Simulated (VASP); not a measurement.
Wanted: the native input for a VASP 6.6.1 run.

```yaml
Task: single point
Functional: PBE
Dispersion: D3(BJ)
Potentials_or_basis: VASP PAW PBE potentials, release 64 (Sc_sv, H, O)
Cutoff: 520 eV
k_mesh: 9 × 9 × 9
Occupations: gaussian, width 0.05 eV
Spin: no spin polarisation
Dipole_correction: no
Further_INCAR_settings: ALGO = Fast; EDIFF = 1e-06; NBANDS = 20
```

The structure of ScHO2 lies in POSCAR:

```
ScHO2
1.0
    1.6051195722      0.9267162171      4.4909599957
   -1.6051195722      0.9267162171      4.4909599957
    0.0000000000     -1.8534324342      4.4909599957
Sc H O
1 1 2
Direct
   -0.0475304932     -0.0475304932      0.1952622797
    0.5000000000      0.5000000000      0.5000000000
    0.5897283850      0.5897283850      0.5897283850
    0.4102716150      0.4102716150      0.4102716150
```

The cell comes from a database or a generator and needn't be the stable form of this composition.

The cell isn't the ideal one: atom 1 (Sc) moved by (-0.450, +0.450) A along y and z.

The input as run:

INCAR

```
PREC = Accurate
ENCUT = 520
EDIFF = 1E-6
ISMEAR = 0
SIGMA = 0.05
LREAL = F
LASPH = T
NELM = 100
ALGO = Fast
ISIF = 2
LWAVE = F
LCHARG = F
GGA = PE
IVDW = 12
NBANDS = 20
```

KPOINTS

```
Automatic mesh
0
Gamma
  9 9 9
```

Potentials or basis: VASP PAW PBE potentials, release 64 (Sc_sv, H, O).

Run with:

```sh
$ cat potpaw_PBE.64/Sc_sv/POTCAR potpaw_PBE.64/H/POTCAR potpaw_PBE.64/O/POTCAR > POTCAR
$ mpirun -np 1 vasp_std > vasp.out
```

Results of the run:

* Pressure: 23.2 GPa
* Largest force: 8.645 eV/Å
* Band gap on the k mesh: 3.04 eV, indirect (least direct gap 3.41 eV)
* Dispersion energy per atom: -0.166 eV

Caveat: so large a pressure means that the cell lies far from this level's equilibrium, or that cutoff or potentials fall short; an odd mesh through Γ misses points on the zone boundary, where band edges often lie; forces of over 1 eV/Å show positions far from the minimum, so gaps and moduli don't describe the material at rest.

Wall time 2.8 min on 1 thread of Intel(R) Xeon(R) Platinum 8488C (Sapphire Rapids) (shared host), peak memory 0.33 GiB.
